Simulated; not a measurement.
**In2Bi: do energies and stresses tell the same story?**

Level of theory: DFT PBE, scalar-relativistic, plane waves, PAW.

Plane waves to 420 eV, a k mesh through Γ of 9×9×6 on the computed 6-atom cell and Gaussian smearing (0.10 eV); no spin polarisation.

Relaxed cell: P6_3/mmc, a = 5.536 Å, b = 5.536 Å, c = 6.743 Å, α = 90.00°, β = 90.00°, γ = 120.00°, 6 atoms in the primitive cell. Whether it is the stable form of this composition wasn't checked.

Energies at zero smearing and pressures from the stress tensor, at volumes with shape and atoms relaxed:
| V (Å³/atom) | E − E(first) (meV/atom) | P (GPa) |
| --- | --- | --- |
| 26.248 | 0.00 | 6.45 |
| 27.143 | -29.79 | 4.34 |
| 28.038 | -48.81 | 2.60 |
| 28.933 | -59.02 | 1.17 |
| 29.828 | -62.12 | 0.00 |
| 30.722 | -59.31 | -0.99 |
| 31.617 | -51.46 | -1.82 |
| 32.810 | -34.69 | -2.69 |

Check P = −dE/dV between neighbouring volumes, and get the bulk modulus from the pressures alone.

With 1 eV/Å³ = 160.2 GPa:
```
middle V (Å³/atom)  −ΔE/ΔV (GPa) mean P (GPa)
            26.696         5.334         5.394
            27.591         3.405         3.469
            28.485         1.829         1.886
            29.380         0.555         0.584
            30.275        -0.504        -0.496
            31.170        -1.404        -1.405
            32.214        -2.253        -2.257
```

The two differ by 0.06 GPa at most. The mean of two end pressures misses the average over a step by about ΔV² P″/12, up to 0.04 GPa here; with that taken off 0.04 GPa remains, from the smearing term (the stress is the derivative of the free energy), the finite cutoff, the mesh or the relaxation's tolerance. Around V = 29.828 Å³/atom, the two neighbours give B = −V ΔP/ΔV = 29.828 × 2.16 / 1.790 = 36.0 GPa, against B0 = 35.7 GPa from the Birch–Murnaghan fit of the energies.

Spin–orbit coupling is left out, which can shift energies with elements as heavy as these.

Cost: 9 runs of about 12 core-minutes in all, on Arm Neoverse V2 (shared hosts).